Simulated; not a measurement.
**Stress against strain in ZrO2**

```yaml
crystal:
  lattice:
    - [3.59610, 0.00000, 0.00000]
    - [0.00000, 3.59610, 0.00000]
    - [0.00000, 0.00000, 5.17700]
  atoms:
    - { symbol: Zr, position: [0.00000, 0.00000, 0.00000] }
    - { symbol: Zr, position: [0.50000, 0.50000, 0.50000] }
    - { symbol: O, position: [0.00000, 0.50000, 0.20300] }
    - { symbol: O, position: [0.00000, 0.50000, 0.70300] }
    - { symbol: O, position: [0.50000, 0.00000, 0.29700] }
    - { symbol: O, position: [0.50000, 0.00000, 0.79700] }
```

Atoms are numbered in the order listed.

The cell comes from COD entry 2300612, which wasn't checked; take it as a given geometry.

Theory: DFT, PBE, all-electron LAPW, scalar-relativistic.

Settings: a Γ-centred 6×6×4 k mesh, Fermi–Dirac smearing of 0.01 eV, basis error target 0.5 meV/atom, no spin polarisation.

The strain is applied along the Cartesian axes of the cell as listed (the other components stay zero). Fractional coordinates are held (clamped ions).

σ is the change of stress from the unstrained cell, whose pressure is 5.24 GPa (positive in compression); in σ tension is positive, so slopes are stress–strain coefficients at that pressure.

Only quantities that a quadratic follows smoothly over the whole series are listed; rougher ones are left out.

```
    εzz  σzz (GPa)  σxx (GPa)
-0.0300     -14.58      -4.16
-0.0200      -9.47      -2.69
 0.0000       0.00       0.00
 0.0100       4.40       1.23
 0.0200       8.59       2.39
 0.0300      12.58       3.48
```

(1) Fit the series and read off the stiffness at zero strain.

(2) One run, at εzz = -0.0100, is withheld. Predict its row.

Results:

(1) Least-squares fits y = p0 + p1 x + p2 x² to the rows give σzz (GPa): p1 = 452, p2 = -1100; σxx (GPa): p1 = 127, p2 = -380. So C33 = 452 GPa and C13 = 127 GPa, for these axes.

(2) The fits give -4.64, -1.31; the run gave -4.62, -1.31.

Run times: 7 timed runs behind this (inputs of 6 atoms) needed 20 to 39 s of wall time each (median 33 s), on 2 threads of Arm Neoverse V1 or Intel Xeon 6975P-C (Granite Rapids). Launch command: `dft run input.yaml --threads 2 --pin off --max-ram 6144MiB --backend cpu --events-out ev --progress --plain --runs-dir out`. The hosts were shared with other jobs. The program was a development build.
